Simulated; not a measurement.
**Levels of theory for SrAgAs (P6_3/mmc)**

All numbers come from a PAW code. The values are computed, non-magnetic, and not measurements.

A 6-atom cell of SrAgAs started from a crystallographic database, relaxed with r2SCAN. Space group P6_3/mmc (No. 194), hexagonal; a = 4.538 Å, c = 8.376 Å in the conventional setting, 24.90 Å³ an atom. Sr has 6 Ag at 3.35 Å and 6 As at 3.35 Å; Ag has 3 As at 2.62 Å and 6 Sr at 3.35 Å; As has 3 Ag at 2.62 Å and 6 Sr at 3.35 Å.

```cif
data_structure
_symmetry_space_group_name_H-M 'P6_3/mmc'
_symmetry_Int_Tables_number 194
_cell_length_a 4.5382
_cell_length_b 4.5382
_cell_length_c 8.3764
_cell_angle_alpha 90.000
_cell_angle_beta 90.000
_cell_angle_gamma 120.000
_cell_volume 149.40
loop_
_atom_site_label
_atom_site_type_symbol
_atom_site_symmetry_multiplicity
_atom_site_Wyckoff_symbol
_atom_site_fract_x
_atom_site_fract_y
_atom_site_fract_z
_atom_site_occupancy
Sr1 Sr 2 a 0.00000 0.00000 0.00000 1
Ag1 Ag 2 d 0.33333 0.66667 0.75000 1
As1 As 2 c 0.33333 0.66667 0.25000 1
```

Relaxed lattice by functional, symmetry kept:
```csv
functional,k mesh,a (Å),c (Å),volume (Å³/atom)
PBE,6×6×4,4.569,8.455,25.47
r2SCAN,6×6×4,4.538,8.376,24.90
PBEsol,6×6×4,4.488,8.273,24.06
LDA,6×6×4,4.437,8.146,23.14
```

On this one geometry the levels give:
```json
{"level": "LDA", "k mesh": "6×6×4", "gap (eV)": "none (overlap 0.07)", "kind": "–", "edges": "–", "least direct gap (eV)": "–"}
{"level": "PBE", "k mesh": "6×6×4", "gap (eV)": "none (overlap 0.07)", "kind": "–", "edges": "–", "least direct gap (eV)": "–"}
{"level": "PBE+SOC", "k mesh": "6×6×4", "gap (eV)": "0.03", "kind": "indirect", "edges": "Γ → Γ–A (0.30)", "least direct gap (eV)": "0.06"}
{"level": "r2SCAN", "k mesh": "6×6×4", "gap (eV)": "0.10", "kind": "direct", "edges": "Γ", "least direct gap (eV)": "0.10"}
{"level": "HSE06", "k mesh": "6×6×2", "gap (eV)": "0.36", "kind": "direct", "edges": "Γ", "least direct gap (eV)": "0.36"}
```
All runs use a smearing of 0.02 eV.
Wave cutoffs: 420 eV, 500 eV (r2SCAN).
Points off the special ones are mesh points or PBE's searched band edges, reused at the other levels. Gaps under 0.1 eV (PBE+SOC) can't be told from a closed one: the bands may be in normal order or already inverted, which a gap's size doesn't show.

HSE06 gives a direct gap of 0.36 eV at Γ. The PBE+SOC gap is indirect, 0.03 eV (Γ to Γ–A (0.30 of the way from Γ)), below the direct gap of 0.06 eV at Γ–A (0.30 of the way from Γ). (With 0.02 eV of smearing so small a gap leaves both edges partly filled, and it could close between the points sampled.)

Direct and least gap lie within 0.04 eV at some levels, so the kind of gap isn't settled.

Only the levels marked +SOC include spin-orbit coupling.

The meshes of the hybrids are coarse, so their gaps aren't converged to the digits shown.

Cost: 9 timed runs behind this (inputs of 6 atoms) took 9.4 to 87 s of wall time each (median 24 s), on 2 threads of AMD EPYC 7R13 (Zen 3), plus one NVIDIA H100 GPU for 2 of the runs. For example: r2SCAN single point, 9.4 s on 2 threads; LDA single point, 11 s on 2 threads; PBE relaxation, 15 s on 2 threads; PBEsol relaxation, 24 s on 2 threads; LDA relaxation, 28 s on 2 threads; HSE06 single point, 87 s on one NVIDIA H100 GPU, with 2 threads. Each time covers all that its run computed. The hosts were shared, so the times are rough. The program was a development build.
